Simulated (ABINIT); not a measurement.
# AlP in ABINIT: the effect of functional

Crystal: AlP.

```
P Al
1.0
     3.86348    0.00000    0.00000
    -1.93174    3.34587    0.00000
     0.00000    0.00000    6.34144
P Al
2 2
Direct
  0.66667 0.33333 0.87493
  0.33333 0.66667 0.37493
  0.66667 0.33333 0.50007
  0.33333 0.66667 0.00007
```

Measurements of this composition are mostly on another form, of space group No. 216.

Alike in all runs:

```yaml
Program: ABINIT 10.8.3 (patched build)
Task: band structure
k_mesh: 8 × 8 × 4
Occupations: fermi-dirac, width 0.05 eV
Spin: no spin polarisation
```

One run gave: gap on the mesh 1.82 eV; pressure 0.1 GPa. Which functional did it use?
A. LDA
B. PBEsol
C. r2SCAN

B.

```tsv
functional	potentials or basis	cutoff	gap on the mesh (eV)	pressure (GPa)
LDA	JTH PAW LDA v2.0	544 eV	1.80	-2.0
PBEsol	JTH PAW PBE v2.0	544 eV	1.82	0.1
r2SCAN	JTH PAW PBE v2.0	653 eV	2.31	0.0
```

Caveats: the PAW data sets were made with another functional, which shifts forces and pressure a little (some runs).

Runs at the PBE level aren't shown here.

Wall-clock times with 4 atoms in the input: LDA band structure, 62 s; PBEsol band structure, 79 s; r2SCAN band structure, 5.2 min. They ran on one thread of Intel Xeon Platinum 8259CL (Skylake/Cascade Lake). This isn't a like-for-like benchmark. The hosts were shared with other jobs, which can slow a run.
